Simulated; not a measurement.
This log comes from an electronic-structure code, run on a 3-atom cell of HfSeS (Cm) from a materials database. The cell was relaxed with r2SCAN+rVV10 and then strained (uniaxial -5.95 % along x, other directions held), with the atoms relaxed again with r2SCAN+rVV10; k points keep the names of the unstrained zone.

The cell:
```
Hf Se S
1.0
     3.47060    0.00000    0.00000
    -1.73530    3.19578    0.00000
     0.00000    0.00000    6.04863
Hf Se S
1 1 1
Direct
  0.66606 0.33212 0.98830
  0.99587 0.99174 0.26068
  0.33807 0.67614 0.75102
```

Abridged output:
```
scf.n_extra_bands = 4 over 24 filled bands (N_el = 48.0): the run solves 28 bands
Pseudopotential: Hf, paw, valence charge 26, recommended cutoff 500 eV (meta_gga)
Pseudopotential: Se, paw, valence charge 16, recommended cutoff 500 eV (meta_gga)
Pseudopotential: S, paw, valence charge 6, recommended cutoff 500 eV (meta_gga)
Functional definition: r2SCAN
  parameter k0 = 0.174
  parameter k1 = 0.065
  parameter a1 = 4.9479
  exchange = r2scan_x(k0 = k0, k1 = k1, a1 = a1)
  correlation = r2scan_c
Crystal: 3 atoms, lattice volume = 67.087 Å³
Basis set: ecut = 500 eV, 1703 PW (Γ)
Bands: 28, of which v1, the nominal top of the filled ones, is band 24 counted from 1 (23 counted from 0)
Symmetry: 2 space group operations
Space group: Cm (ITA 8)
k-points: 164 of 576 (time reversal used)
preconditioner: auto → Resta (q_TF=auto, 2.580 Å⁻¹)  ε∞=5.0  [insulator: Δε(μ)=0.219 eV  σ=0.020 eV  ℏωp=24.8 eV]
NSCF: frozen V_eff on 7 k-points
SCF converged after 8 iterations
Free energy (F): -22121.871195 eV
Internal energy: -22121.871179 eV  (E = F + TS)
E sigma→0 (E₀):  -22121.871187 eV
Entropy (-TS):   -0.000016 eV (-0.005 meV/atom)
Fermi energy:    11.185968 eV
--- Forces (eV/Å), atoms counted from 1 ---
  atom   1  Hf      0.00000      0.00045    -0.01196
  atom   2  Se      0.00000    -0.00039    -0.02504
  atom   3  S       0.00000    -0.00006      0.03707
--- Stress (GPa, compression-positive) ---
       10.969516       0.000000       0.000000
        0.000000       2.810307      -0.228929
        0.000000      -0.228923       1.672552
  P = ⅓ Tr σ = 5.1508 GPa (51.508 kbar)
--- Band table (eV; the first three rows and the last of 164) ---
  k-point 0: bands = […, 5.1471, 7.5171, 7.9957, 10.4390, 10.6262, 11.1112, 12.3451, 12.9309, 12.9700, 15.8740]
  k-point 1: bands = […, 5.6622, 7.5365, 8.0194, 9.3852, 10.5513, 11.0172, 12.3460, 12.9536, 13.3022, 16.1096]
  k-point 2: bands = […, 6.4659, 7.5580, 8.0439, 8.2328, 10.4805, 10.9263, 12.3264, 12.9369, 13.4903, 16.3623]
  k-point 163: bands = […, 5.8523, 6.3374, 7.4201, 8.0914, 8.4359, 8.8821, 12.9936, 13.2468, 15.5504, 15.9143]
```

Levels at the listed points, from bands.tsv (eV from the Fermi energy, bands near the gap, counted from 0):
```tsv
# k_distance	band_19	band_20	band_21	band_22	band_23	band_24	band_25	band_26	band_27
# fermi_ev = 11.185968
# [0, 0, 0] at k_distance = 0.000000
# [0.5, 0, 0] at k_distance = 1.030040
# [0.3333333333, 0.3333333333, 0] at k_distance = 1.606788
# [0, 0, 0.5] at k_distance = 2.871823
# [0.5, 0, 0.5] at k_distance = 3.901863
# [0.3333333333, 0.3333333333, 0.5] at k_distance = 4.478611
# [0, 0.5, 0.5] at k_distance = 5.082078
# levels_relative_to = fermi_ev
0.000	-3.669	-3.190	-0.747	-0.560	-0.075	1.159	1.745	1.784	4.688
1.030	-3.954	-3.665	-3.464	-2.810	-1.951	0.448	3.501	4.424	5.317
1.607	-4.795	-4.292	-3.387	-2.837	-2.643	2.359	2.973	3.486	4.973
2.872	-3.628	-3.142	-2.953	-0.705	-0.260	1.140	1.751	2.304	5.176
3.902	-4.636	-3.687	-3.420	-1.698	-1.658	0.281	3.503	4.376	4.959
4.479	-4.662	-4.563	-3.279	-2.862	-2.683	2.464	2.551	2.767	5.736
5.082	-4.687	-3.454	-3.131	-1.833	-1.089	0.075	3.656	3.882	5.181
```
In order the rows are Γ, M, K, A, L, H, L.

**Question.** Which of these blocks stood in the input: relax, gw, phonons, dielectric, magnetization (spin_orbit)?

**Answer.** None of them. A single point prints forces and stress when the output block asks for them.

**Question.** Which k mesh was typed?

**Answer.** 12×12×4, Γ-centred. This is one of several that fit.

**Question.** How were the bands filled?

**Answer.** With smearing of width σ = 0.02 eV (Fermi-Dirac in this run).

r2SCAN gives an indirect gap of 0.15 eV, from Γ to L; the least direct gap is 1.16 eV at L.

Run as `dft run input.yaml --threads 4 --pin off --max-ram 3686MiB --backend cpu --events-out ev --progress --plain --runs-dir out`. Wall time 36 s on 4 threads of Arm Neoverse N1 (shared host); peak host memory 0.68 GiB.

No spin polarisation and no zero-point or thermal motion.

Spin-orbit coupling is left out, which matters wherever the heavy atoms make up the band edges.
